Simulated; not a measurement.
Runs of the program on EuMg2Bi2. It takes space group P-3m1 (No. 164, trigonal). Conventional cell: a = 4.772 Å, b = 4.772 Å, c = 7.837 Å, α = 90.00°, β = 90.00°, γ = 120.00°. Bi (site symmetry 3m) has 4 Mg at 2.92 to 2.96 Å as nearest neighbours. Eu (site symmetry -3m) is surrounded by 6 Bi at 3.38 Å. Around Mg (site symmetry 3m) lie 4 Bi at 2.92 to 2.96 Å.

```csv
task,level,U,cell,k mesh,cutoff (eV),hubbard projectors,double counting,target pressure (GPa),gap on the mesh (eV),pressure (GPa),moment (μB),largest force (eV/Å)
density of states,r2SCAN+U,Eu f U = 2 eV,as given,5 × 5 × 3,500,ortho-atomic (the default),fll (the default),-,(c),(b),7.00,0.01
relaxation of cell and atoms,PBEsol,-,relaxed to 30 GPa,7 × 7 × 4,420,-,-,30,none,30.0,6.98,-
relaxation of cell and atoms,PBEsol,-,relaxed to 20 GPa,7 × 7 × 4,420,-,-,20,none,20.0,6.99,-
relaxation of cell and atoms,PBEsol,-,relaxed,7 × 7 × 4,420,-,-,0,none,0.0,7.00,-
relaxation of cell and atoms,PBEsol,-,relaxed to 10 GPa,7 × 7 × 4,420,-,-,10,none,10.0,7.00,-
relaxation of cell and atoms,PBEsol,-,relaxed to 5 GPa,7 × 7 × 4,420,-,-,5,none,5.0,7.00,-
relaxation of cell and atoms,PBEsol,-,relaxed to 2 GPa,7 × 7 × 4,420,-,-,2,none,2.0,7.00,-
density of states,r2SCAN,-,as given,5 × 5 × 3,500,-,-,-,0.25,(a),7.00,0.03
```

Alike in all rows: potentials or basis built-in PAW; spin collinear, ferromagnetic start; smearing fermi-dirac 0.05 eV.

Fill in the values left out.

(a) 0.6; (b) 0.7; (c) 0.64.

Caveats: the PAW data sets come from PBE, with cores solved anew for the run's functional, which leaves a small shift of forces and pressure; without U or exact exchange the f levels are misplaced, which can close gaps and shift moments and volumes (some runs); the plane-wave basis is chosen anew once the cell has moved, so the energies of steps on either side of that aren't comparable (some runs); spin-orbit coupling is left out, which moves the levels of the heavy elements (some runs); the magnetic or orbital state may not be the lowest (some runs); odd divisions of the mesh miss points on the zone boundary, where band edges often lie, so the gap on the mesh can be too wide (some runs).

A k mesh can miss the band edges, and the runs leave out spin-orbit coupling on Bi, Eu.

A gap of «none» marks a metal or a gap under the smearing width.

Time and hardware: 8 timed runs behind this (inputs of 5 atoms) took 42 s to 2 min of wall time each (median 81 s), on 2 threads of Arm Neoverse V1. Launch command: `dft run input.yaml --threads 2 --pin off --max-ram 5632MiB --backend cpu --events-out ev --progress --plain --runs-dir out`. The hosts were shared, so the times are rough. The program was a development build.
